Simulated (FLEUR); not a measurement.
# AlPt (Pm-3m) in FLEUR: notebook

Runs on AlPt. Level: SCAN. Tasks: band structure, equation of state.

Everything below comes from runs of FLEUR MaX-R8.1 (later development tree). Logs are shortened: lines on timing, memory, paths and dates and some standing lists are left out, and cuts for length are marked.

### 1 The structure

Symmetry: Pm-3m, No. 221, cubic system. The conventional cell has a = 3.092 Å, b = 3.092 Å, c = 3.092 Å, α = 90.00°, β = 90.00°, γ = 90.00°. Around Pt (site symmetry m-3m) lie 8 Al at 2.68 Å. Al (site symmetry m-3m) has 8 Pt at 2.68 Å as nearest neighbours.

Measurements of this composition are mostly on another form, of space group No. 198.

### 2 Band structure, SCAN

Contents of inp.xml:

```xml
<?xml version="1.0" encoding="UTF-8" standalone="no"?>
<fleurInput fleurInputVersion="0.39">
   <comment>
      AlPt                                                                                                
   </comment>
   <calculationSetup>
      <cutoffs Kmax="5.16" Gmax="16.0" GmaxXC="16.0" numbands="0"/>
      <scfLoop itmax="80" minDistance="0.0001" maxIterBroyd="30" imix="Anderson" alpha="0.05" precondParam="0.0" spinf="2.0" sdNocoIR="T"/>
      <coreElectrons ctail="F" frcor="F" kcrel="0" coretail_lmax="0"/>
      <xcFunctional name="LibXC" relativisticCorrections="F">
         <LibXCName exchange="mgga_x_scan" correlation="mgga_c_scan"/>
         <AuxGGA exchange="117" correlation="130"/>
      </xcFunctional>
      <magnetism jspins="1"/>
      <soc l_soc="F" theta="0.0" phi="0.0" spav="F"/>
      <expertModes spex="0" secvar="F"/>
      <geometryOptimization l_f="F" forcealpha="1.0" forcemix="BFGS" epsdisp="0.00001" epsforce="0.00001"/>
      <ldaU l_linMix="F" mixParam="0.05" spinf="1.0"/>
   </calculationSetup>
   <cell>
      <bzIntegration valenceElectrons="29.0" mode="hist" fermiSmearingEnergy="0.00183747">
         <kPointListSelection listName="default-1"/>
         <!-- k-points included here -->
         <xi:include xmlns:xi="http://www.w3.org/2001/XInclude" href="kpts.xml"> </xi:include>
      </bzIntegration>
      <!-- symmetry operations included here -->
[... 35 lines left out ...]
         </electronConfig>
         <energyParameters s="3" p="3" d="3" f="4"/>
         <lo type="SCLO" l="0" n="2" eDeriv="0"/>
         <lo type="SCLO" l="1" n="2" eDeriv="0"/>
         <lo type="SCLO" l="2" n="3" eDeriv="2"/>
         <lo type="SCLO" l="3" n="4" eDeriv="2"/>
      </species>
   </atomSpecies>
   <atomGroups>
      <atomGroup species="Platinum (Pt)">
         <relPos label="                   1">1.000/2.000 1.000/2.000 1.000/2.000</relPos>
         <force calculate="T" relaxXYZ="TTT"/>
      </atomGroup>
      <atomGroup species="Aluminum (Al)">
         <relPos label="                   2">.0000000000 .0000000000 .0000000000</relPos>
         <force calculate="T" relaxXYZ="TTT"/>
      </atomGroup>
   </atomGroups>
   <output dos="F" band="F" slice="F">
      <checks vchk="F" cdinf="F"/>
      <bandDOS minEnergy="-.5*Htr" maxEnergy="0.5*Htr" sigma="0.015" storeEVData="T"/>
      <vacuumDOS vacdos="F" integ="F" star="F" nstars="0" locx1="0.0" locy1="0.0" locx2="0.0" locy2="0.0" nstm="0" tworkf="0.0"/>
      <unfoldingBand unfoldBand="F" supercellX="1" supercellY="1" supercellZ="1"/>
      <plotting iplot="0" polar="F">
         <plot TwoD="T" vec1="  1.0  0.0  0.0" vec2="  0.0  1.0  0.0" vec3="  0.0  0.0  1.0" zero="  0.0  0.0  0.0" file="plot"/>
      </plotting>
      <chargeDensitySlicing numkpt="0" minEigenval="0.0" maxEigenval="0.0" nnne="0" pallst="F"/>
      <specialOutput eonly="F"/>
      <moessbauerParams electricFieldGradient="T" isomerShift="T" coreHyperfine="T" valenceHyperfine="T"/>
      <magneticCircularDichroism mcd="F" energyLo="-10.0" energyUp="0.0"/>
   </output>
  <!-- We include the file relax.xml here to enable relaxations (see documentation) -->
  <xi:include xmlns:xi="http://www.w3.org/2001/XInclude" href="relax.xml"> <xi:fallback/> </xi:include>
</fleurInput>
```

Contents of crystal.txt:

```
AlPt
&input cartesian=F /
3.0915460000  0.0000000000  0.0000000000
0.0000000000  3.0915460000  0.0000000000
0.0000000000  0.0000000000  3.0915460000
1.8897261246
1.0 1.0 1.0

2
78 0.5000000000  0.5000000000  0.5000000000
13 0.0000000000  0.0000000000  0.0000000000

&kpt div1=9 div2=9 div3=9 gamma=T /
```

Contents of inp.xml (bands):

```
<?xml version="1.0" encoding="UTF-8" standalone="no"?>
<fleurInput fleurInputVersion="0.39">
   <comment>
      AlPt                                                                                                
   </comment>
   <calculationSetup>
      <cutoffs Kmax="5.16" Gmax="16.0" GmaxXC="16.0" numbands="0"/>
      <scfLoop itmax="80" minDistance="0.0001" maxIterBroyd="30" imix="Anderson" alpha="0.05" precondParam="0.0" spinf="2.0" sdNocoIR="T"/>
      <coreElectrons ctail="F" frcor="F" kcrel="0" coretail_lmax="0"/>
      <xcFunctional name="LibXC" relativisticCorrections="F">
         <LibXCName exchange="mgga_x_scan" correlation="mgga_c_scan"/>
         <AuxGGA exchange="117" correlation="130"/>
      </xcFunctional>
      <magnetism jspins="1"/>
      <soc l_soc="F" theta="0.0" phi="0.0" spav="F"/>
      <expertModes spex="0" secvar="F"/>
      <geometryOptimization l_f="F" forcealpha="1.0" forcemix="BFGS" epsdisp="0.00001" epsforce="0.00001"/>
      <ldaU l_linMix="F" mixParam="0.05" spinf="1.0"/>
   </calculationSetup>
   <cell>
      <bzIntegration valenceElectrons="29.0" mode="hist" fermiSmearingEnergy="0.00183747">
         <kPointListSelection listName="path-1"/>
         <!-- k-points included here -->
         <xi:include xmlns:xi="http://www.w3.org/2001/XInclude" href="kpts.xml"> </xi:include>
      </bzIntegration>
      <!-- symmetry operations included here -->
[... 35 lines left out ...]
         </electronConfig>
         <energyParameters s="3" p="3" d="3" f="4"/>
         <lo type="SCLO" l="0" n="2" eDeriv="0"/>
         <lo type="SCLO" l="1" n="2" eDeriv="0"/>
         <lo type="SCLO" l="2" n="3" eDeriv="2"/>
         <lo type="SCLO" l="3" n="4" eDeriv="2"/>
      </species>
   </atomSpecies>
   <atomGroups>
      <atomGroup species="Platinum (Pt)">
         <relPos label="                   1">1.000/2.000 1.000/2.000 1.000/2.000</relPos>
         <force calculate="T" relaxXYZ="TTT"/>
      </atomGroup>
      <atomGroup species="Aluminum (Al)">
         <relPos label="                   2">.0000000000 .0000000000 .0000000000</relPos>
         <force calculate="T" relaxXYZ="TTT"/>
      </atomGroup>
   </atomGroups>
   <output dos="F" band="T" slice="F">
      <checks vchk="F" cdinf="F"/>
      <bandDOS minEnergy="-.5*Htr" maxEnergy="0.5*Htr" sigma="0.015" storeEVData="T"/>
      <vacuumDOS vacdos="F" integ="F" star="F" nstars="0" locx1="0.0" locy1="0.0" locx2="0.0" locy2="0.0" nstm="0" tworkf="0.0"/>
      <unfoldingBand unfoldBand="F" supercellX="1" supercellY="1" supercellZ="1"/>
      <plotting iplot="0" polar="F">
         <plot TwoD="T" vec1="  1.0  0.0  0.0" vec2="  0.0  1.0  0.0" vec3="  0.0  0.0  1.0" zero="  0.0  0.0  0.0" file="plot"/>
      </plotting>
      <chargeDensitySlicing numkpt="0" minEigenval="0.0" maxEigenval="0.0" nnne="0" pallst="F"/>
      <specialOutput eonly="F"/>
      <moessbauerParams electricFieldGradient="T" isomerShift="T" coreHyperfine="T" valenceHyperfine="T"/>
      <magneticCircularDichroism mcd="F" energyLo="-10.0" energyUp="0.0"/>
   </output>
  <!-- We include the file relax.xml here to enable relaxations (see documentation) -->
  <xi:include xmlns:xi="http://www.w3.org/2001/XInclude" href="relax.xml"> <xi:fallback/> </xi:include>
</fleurInput>
```

Potentials or basis: all-electron, FLAPW.

On the command line:

```bash
$ inpgen -f crystal.txt -profile fastHighL
$ # inp.xml edited to the form shown
$ fleur_MPI
$ fleur_MPI   # second run, on inp.xml (bands)
```

Log:

```text
Welcome to FLEUR        (www.flapw.de)
      MaX-Release 8.1          (www.max-centre.eu)
 func_ids         267         263         267         263
 MetaGGA potential functional detected - V_tau will be computed
 Auxiliary Potential for radial basis: exchange=         117  correlation=         130
The functional 'SCAN exchange of Sun, Ruzsinszky, and Perdew' is an exchange functional, it belongs to the 'MGGA' family and is defined in the reference(s):
[1] J. Sun, A. Ruzsinszky, and J. P. Perdew.,  Phys. Rev. Lett. 115, 036402 (2015)
The functional 'SCAN correlation of Sun, Ruzsinszky, and Perdew' is a correlation functional, it belongs to the 'MGGA' family and is defined in the reference(s):
[1] J. Sun, A. Ruzsinszky, and J. P. Perdew.,  Phys. Rev. Lett. 115, 036402 (2015)
 Using same functional for VXC and EXC

 ========== k-point set info ==========
 Selected k-point list: default-1
 k-point list type: mesh
 9 x 9 x 9
 Number of k points: 35

 ------------Calculation Setup---------------------------
 Number of MPI-tasks      :            1
 Number of PE/node        :            1
 Number of OMP-threads    :            1
 Most efficient MPI parallelization for:
           1           5           7          35
 Additional eigenvalue parallelization possible
 Number of basis functions:          544
 Approximate size of matrices (H+S) per k-point:         0.004 GB
 --------------------------------------------------------
The functional 'Hammer, Hansen, and Norskov' is an exchange functional, it belongs to the 'GGA' family and is defined in the reference(s):
[1] B. Hammer, L. B. Hansen, and J. K. Nørskov.,  Phys. Rev. B 59, 7413 (1999)
The functional 'Perdew, Burke & Ernzerhof' is a correlation functional, it belongs to the 'GGA' family and is defined in the reference(s):
[1] J. P. Perdew, K. Burke, and M. Ernzerhof.,  Phys. Rev. Lett. 77, 3865 (1996)
[2] J. P. Perdew, K. Burke, and M. Ernzerhof.,  Phys. Rev. Lett. 78, 1396 (1997)
 Using same functional for VXC and EXC
 Using auxiliary GGA potential for the first iteration of MetaGGA calculation.
 Reset of history
 Reset of history
 Iteration:     1   Distance:      50.89249415 me/bohr^3
The functional 'Hammer, Hansen, and Norskov' is an exchange functional, it belongs to the 'GGA' family and is defined in the reference(s):
[1] B. Hammer, L. B. Hansen, and J. K. Nørskov.,  Phys. Rev. B 59, 7413 (1999)
The functional 'Perdew, Burke & Ernzerhof' is a correlation functional, it belongs to the 'GGA' family and is defined in the reference(s):
[1] J. P. Perdew, K. Burke, and M. Ernzerhof.,  Phys. Rev. Lett. 77, 3865 (1996)
[2] J. P. Perdew, K. Burke, and M. Ernzerhof.,  Phys. Rev. Lett. 78, 1396 (1997)
 Using same functional for VXC and EXC
 Iteration:     2   Distance:      48.19777950 me/bohr^3
The functional 'Hammer, Hansen, and Norskov' is an exchange functional, it belongs to the 'GGA' family and is defined in the reference(s):
[1] B. Hammer, L. B. Hansen, and J. K. Nørskov.,  Phys. Rev. B 59, 7413 (1999)
The functional 'Perdew, Burke & Ernzerhof' is a correlation functional, it belongs to the 'GGA' family and is defined in the reference(s):
[1] J. P. Perdew, K. Burke, and M. Ernzerhof.,  Phys. Rev. Lett. 77, 3865 (1996)
[2] J. P. Perdew, K. Burke, and M. Ernzerhof.,  Phys. Rev. Lett. 78, 1396 (1997)
 Using same functional for VXC and EXC
 Iteration:     3   Distance:      45.66640812 me/bohr^3
The functional 'Hammer, Hansen, and Norskov' is an exchange functional, it belongs to the 'GGA' family and is defined in the reference(s):
[1] B. Hammer, L. B. Hansen, and J. K. Nørskov.,  Phys. Rev. B 59, 7413 (1999)
The functional 'Perdew, Burke & Ernzerhof' is a correlation functional, it belongs to the 'GGA' family and is defined in the reference(s):
[1] J. P. Perdew, K. Burke, and M. Ernzerhof.,  Phys. Rev. Lett. 77, 3865 (1996)
[2] J. P. Perdew, K. Burke, and M. Ernzerhof.,  Phys. Rev. Lett. 78, 1396 (1997)
 Using same functional for VXC and EXC
 Iteration:     4   Distance:      13.57830093 me/bohr^3
The functional 'Hammer, Hansen, and Norskov' is an exchange functional, it belongs to the 'GGA' family and is defined in the reference(s):
[1] B. Hammer, L. B. Hansen, and J. K. Nørskov.,  Phys. Rev. B 59, 7413 (1999)
The functional 'Perdew, Burke & Ernzerhof' is a correlation functional, it belongs to the 'GGA' family and is defined in the reference(s):
[1] J. P. Perdew, K. Burke, and M. Ernzerhof.,  Phys. Rev. Lett. 77, 3865 (1996)
[2] J. P. Perdew, K. Burke, and M. Ernzerhof.,  Phys. Rev. Lett. 78, 1396 (1997)
 Using same functional for VXC and EXC
 Iteration:     5   Distance:       2.00575884 me/bohr^3
The functional 'Hammer, Hansen, and Norskov' is an exchange functional, it belongs to the 'GGA' family and is defined in the reference(s):
[1] B. Hammer, L. B. Hansen, and J. K. Nørskov.,  Phys. Rev. B 59, 7413 (1999)
The functional 'Perdew, Burke & Ernzerhof' is a correlation functional, it belongs to the 'GGA' family and is defined in the reference(s):
[1] J. P. Perdew, K. Burke, and M. Ernzerhof.,  Phys. Rev. Lett. 77, 3865 (1996)
[2] J. P. Perdew, K. Burke, and M. Ernzerhof.,  Phys. Rev. Lett. 78, 1396 (1997)
 Using same functional for VXC and EXC
 Iteration:     6   Distance:       1.73783409 me/bohr^3
The functional 'Hammer, Hansen, and Norskov' is an exchange functional, it belongs to the 'GGA' family and is defined in the reference(s):
[1] B. Hammer, L. B. Hansen, and J. K. Nørskov.,  Phys. Rev. B 59, 7413 (1999)
The functional 'Perdew, Burke & Ernzerhof' is a correlation functional, it belongs to the 'GGA' family and is defined in the reference(s):
[1] J. P. Perdew, K. Burke, and M. Ernzerhof.,  Phys. Rev. Lett. 77, 3865 (1996)
[2] J. P. Perdew, K. Burke, and M. Ernzerhof.,  Phys. Rev. Lett. 78, 1396 (1997)
 Using same functional for VXC and EXC
[... 47 lines left out ...]
[2] J. P. Perdew, K. Burke, and M. Ernzerhof.,  Phys. Rev. Lett. 78, 1396 (1997)
 Using same functional for VXC and EXC
 Iteration:    14   Distance:       0.00125544 me/bohr^3
The functional 'Hammer, Hansen, and Norskov' is an exchange functional, it belongs to the 'GGA' family and is defined in the reference(s):
[1] B. Hammer, L. B. Hansen, and J. K. Nørskov.,  Phys. Rev. B 59, 7413 (1999)
The functional 'Perdew, Burke & Ernzerhof' is a correlation functional, it belongs to the 'GGA' family and is defined in the reference(s):
[1] J. P. Perdew, K. Burke, and M. Ernzerhof.,  Phys. Rev. Lett. 77, 3865 (1996)
[2] J. P. Perdew, K. Burke, and M. Ernzerhof.,  Phys. Rev. Lett. 78, 1396 (1997)
 Using same functional for VXC and EXC
 Iteration:    15   Distance:       0.00087050 me/bohr^3
The functional 'Hammer, Hansen, and Norskov' is an exchange functional, it belongs to the 'GGA' family and is defined in the reference(s):
[1] B. Hammer, L. B. Hansen, and J. K. Nørskov.,  Phys. Rev. B 59, 7413 (1999)
The functional 'Perdew, Burke & Ernzerhof' is a correlation functional, it belongs to the 'GGA' family and is defined in the reference(s):
[1] J. P. Perdew, K. Burke, and M. Ernzerhof.,  Phys. Rev. Lett. 77, 3865 (1996)
[2] J. P. Perdew, K. Burke, and M. Ernzerhof.,  Phys. Rev. Lett. 78, 1396 (1997)
 Using same functional for VXC and EXC
 Iteration:    16   Distance:       0.00010600 me/bohr^3
The functional 'Hammer, Hansen, and Norskov' is an exchange functional, it belongs to the 'GGA' family and is defined in the reference(s):
[1] B. Hammer, L. B. Hansen, and J. K. Nørskov.,  Phys. Rev. B 59, 7413 (1999)
The functional 'Perdew, Burke & Ernzerhof' is a correlation functional, it belongs to the 'GGA' family and is defined in the reference(s):
[1] J. P. Perdew, K. Burke, and M. Ernzerhof.,  Phys. Rev. Lett. 77, 3865 (1996)
[2] J. P. Perdew, K. Burke, and M. Ernzerhof.,  Phys. Rev. Lett. 78, 1396 (1997)
 Using same functional for VXC and EXC
 Iteration:    17   Distance:       0.00010540 me/bohr^3
The functional 'Hammer, Hansen, and Norskov' is an exchange functional, it belongs to the 'GGA' family and is defined in the reference(s):
[1] B. Hammer, L. B. Hansen, and J. K. Nørskov.,  Phys. Rev. B 59, 7413 (1999)
The functional 'Perdew, Burke & Ernzerhof' is a correlation functional, it belongs to the 'GGA' family and is defined in the reference(s):
[1] J. P. Perdew, K. Burke, and M. Ernzerhof.,  Phys. Rev. Lett. 77, 3865 (1996)
[2] J. P. Perdew, K. Burke, and M. Ernzerhof.,  Phys. Rev. Lett. 78, 1396 (1997)
 Using same functional for VXC and EXC
 Iteration:    18   Distance:       0.00005355 me/bohr^3

 ********************************************************************
 Run finished successfully
 Stop message:
   all done
 ********************************************************************
```

It took 73 s on 1 thread of Arm Neoverse V2, shared host; peak memory 0.09 GiB.

What came out:

| Item | Value |
| --- | --- |
| Free energy | -508551.9137 eV |
| Band gap along the path | none (metal or under the smearing width) |
| Valence electrons inside the program's atomic spheres | Pt 17.10; Al 8.66 (radii Pt 2.62, Al 1.9 bohr) |

Levels at the corners of the path, in eV from the Fermi level:
| point | band 12 | band 13 | band 14 | band 15 | band 16 | band 17 |
| --- | --- | --- | --- | --- | --- | --- |
| Γ | -2.63 | -2.63 | -2.63 | 4.20 | 4.20 | 4.20 |
| X | -4.15 | -4.15 | -2.42 | -0.92 | 6.46 | 9.00 |
| M | -3.80 | -3.40 | -3.40 | -1.40 | 0.89 | 4.02 |
| Γ | -2.63 | -2.63 | -2.63 | 4.20 | 4.20 | 4.20 |
| R | -1.31 | -1.31 | 1.36 | 1.71 | 1.71 | 1.71 |
| X | -4.15 | -4.15 | -2.42 | -0.92 | 6.46 | 9.00 |
| M | -3.80 | -3.40 | -3.40 | -1.40 | 0.89 | 4.02 |
| R | -1.31 | -1.31 | 1.36 | 1.71 | 1.71 | 1.71 |

Core levels (eV from the Fermi level):
```
atom                                                                                                                                                                                                                                     levels
1 Pt  1s1/2 -78315.1, 2s1/2 -13744.8, 2p1/2 -13170.4, 2p3/2 -11441.3, 3s1/2 -3226.1, 3p1/2 -2969.0, 3p3/2 -2588.8, 4s1/2 -691.1, 3d3/2 -2162.0, 3d5/2 -2080.1, 4p1/2 -582.1, 4p3/2 -491.5, 4d3/2 -313.3, 4d5/2 -296.5, 4f5/2 -68.9, 4f7/2 -65.5
2 Al                                                                                                                                                                                                                              1s1/2 -1506.8
```

Caveat: the meta-GGA is that of a development version, with a GGA for the radial functions and cores and without core tails; spin-orbit coupling is left out, which moves the levels of the heavy elements.

[end of part 1 of 2]
